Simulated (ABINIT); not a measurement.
The system is YSb.

```
Sb Y
1.0
     0.00000    3.09500    3.09500
     3.09500    0.00000    3.09500
     3.09500    3.09500    0.00000
Sb Y
1 1
Cartesian
  0.0000 0.0000 0.0000
  3.0950 3.0950 3.0950
```

Base run:

| Item | Value |
| --- | --- |
| Program | ABINIT 10.8.3 (patched build) |
| Functional | PBEsol |
| Potentials or basis | PseudoDojo NC SR PBEsol v0.4.1 standard |
| Cutoff | 980 eV |
| k mesh | 6 × 6 × 6 |
| Occupations | fermi-dirac, width 0.05 eV |
| Spin | no spin polarisation |

Its results: band gap on the k mesh none (metal or under the smearing width); pressure -2.9 GPa.

Task: The run is repeated on the same cell with these changes: cutoff from 980 eV to 1088 eV. What comes out?

Result: Band gap on the k mesh none (metal or under the smearing width); pressure -2.2 GPa.

Not every run made on this cell is shown here.

Run times: two timed runs behind this (PBEsol single point; inputs of 2 atoms) took 30 s of wall time each, on one thread of Arm Neoverse V2 or Intel Xeon 6975P-C (Granite Rapids). The hosts were shared with other jobs, which can slow a run.
